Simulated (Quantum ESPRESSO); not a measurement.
PbO (Litharge) in Quantum ESPRESSO: convergence with density cutoff

Input of the first run (density cutoff 180 Ry); the others differ in this setting and in those tied to it:

pw.in

```
&CONTROL
  calculation = 'scf'
  prefix = 'pwscf'
  outdir = './tmp'
  pseudo_dir = './pseudo'
  tprnfor = .true.
  tstress = .true.
  disk_io = 'nowf'
/
&SYSTEM
  ibrav = 0
  nat = 4
  ntyp = 2
  ecutwfc = 45
  ecutrho = 180
  nbnd = 28
  occupations = 'smearing'
  smearing = 'fd'
  degauss = 0.00367493
/
&ELECTRONS
  conv_thr = 8d-10
  electron_maxstep = 120
  mixing_beta = 0.5
/
ATOMIC_SPECIES
Pb   207.2000 pb_pbe_v1.uspp.F.UPF
O     15.9990 o_pbe_v1.2.uspp.F.UPF
CELL_PARAMETERS angstrom
   3.9900000000    0.0000000000    0.0000000000
   0.0000000000    3.9900000000    0.0000000000
   0.0000000000    0.0000000000    5.0100000000
ATOMIC_POSITIONS crystal
Pb     0.5000000000    0.0000000000    0.7600000000
Pb     0.0000000000    0.5000000000    0.2400000000
O      0.5000000000    0.5000000000    0.0000000000
O      0.0000000000    0.0000000000    0.0000000000
K_POINTS automatic
7 7 6 0 0 0
```

Potentials or basis: GBRV 1.5 PBE.

The run is started by

```console
$ OMP_NUM_THREADS=1 pw.x -in pw.in > pw.out
```

Hardware: 1 thread of Arm Neoverse V1 (shared host).

| density cutoff | energy less the tightest run, at zero smearing (meV/atom) | pressure (GPa) | largest force (eV/Å) | SCF cycles | CPU time (s) | peak memory (GiB) |
| --- | --- | --- | --- | --- | --- | --- |
| 180 Ry | -0.51 | 2.72 | 0.046 | 13 | 80 | 0.18 |
| 225 Ry | -0.28 | 2.66 | 0.043 | 13 | 82 | 0.18 |
| 270 Ry | -0.06 | 2.66 | 0.045 | 13 | 84 | 0.22 |
| 315 Ry | -0.01 | 2.64 | 0.045 | 13 | 87 | 0.25 |
| 360 Ry | -0.05 | 2.66 | 0.045 | 13 | 89 | 0.29 |
| 450 Ry | -0.02 | 2.65 | 0.045 | 13 | 93 | 0.38 |
| 540 Ry | 0.01 | 2.65 | 0.047 | 12 | 92 | 0.48 |
| 720 Ry | 0.00 | 2.65 | 0.046 | 13 | 110 | 0.66 |

Against the tightest run, the energy stays within 1 meV/atom from 180 Ry on; the pressure stays within 0.1 GPa from 180 Ry on; the largest force stays within 0.005 eV/Å from 180 Ry on. The tightest run that finished is the yardstick and may itself not be fully converged.

Quantum ESPRESSO was version 7.5.
